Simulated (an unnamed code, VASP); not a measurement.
## GeSe: VASP beside the unnamed code

File INCAR:

```
SYSTEM = GeSe
PREC = Accurate ; ENCUT = 520
EDIFF = 1E-7 ; ISMEAR = -1
SIGMA = 0.05 ; LREAL = .False.
LASPH = .True. ; NELM = 60
ALGO = Normal ; ISIF = 2
LWAVE = .False. ; LCHARG = .False.
GGA = PE ; NBANDS = 17
```

The input KPOINTS:

```
Automatic mesh
0
Gamma
  8 8 8
  0 0 0
```

The input POSCAR:

```
GeSe
1.0
    0.0000000000      2.7896044050      2.7896044050
    2.7896044050      0.0000000000      2.7896044050
    2.7896044050      2.7896044050      0.0000000000
Se Ge
1 1
Direct
    0.5000000000      0.5000000000      0.5000000000
    0.0000000000      0.0000000000      0.0000000000
```

The input input.yaml:

```yaml
crystal:
  lattice:
    - [0.0, 2.789604405, 2.789604405]
    - [2.789604405, 0.0, 2.789604405]
    - [2.789604405, 2.789604405, 0.0]
  atoms:
    - { symbol: Se, position: [0.5, 0.5, 0.5] }
    - { symbol: Ge, position: [0.0, 0.0, 0.0] }
hamiltonian:
  xc: pbe
  pseudopotentials: { kind: paw }
kpoints:
  mp_grid: { grid: [8, 8, 8] }
scf:
  occupations: { method: fermi_dirac, width: 0.05 }
output:
  forces: true
  stress: true
  eigenvalues: true
```

Change from the starting cell: volume scaled by 0.98.

Alike in both runs: task single point; functional PBE; k mesh 8 × 8 × 8; occupations fermi-dirac, width 0.05 eV; no spin polarisation.

```csv
,VASP,unnamed code
version,VASP 6.6.1,unnamed code
potentials or method,"VASP PAW PBE potentials, release 64 (Se, Ge_d)",unnamed-code PAW
plane-wave cutoff (eV),520,420
valence electrons in the cell,20,30
```

|  | VASP | unnamed code | unnamed code less VASP |
| --- | --- | --- | --- |
| gap on the k mesh at the Fermi level (eV) | 0.21 | 0.21 | -0.002 |
| least direct gap on the mesh (eV) | 0.21 | 0.21 | -0.002 |
| pressure (GPa) | 2.9 | 2.8 | -0.06 |

The functional is the same, so the differences come from potentials, cutoffs and numerics. The two sets of potentials don't hold the same shells in valence.

A k mesh can miss the band edges.

Cost of the runs:

- unnamed code: 1.2 s of wall time on 1 thread of an Intel Xeon at 2.3 GHz, started by `dft run input.yaml --threads 1 --pin off --max-ram 3584MiB --backend cpu --events-out ev --progress --plain --runs-dir out`.

Each time is that of a single run on a host shared with other jobs, which can slow it. A run may also have computed things that aren't shown. The unnamed code was a development build.
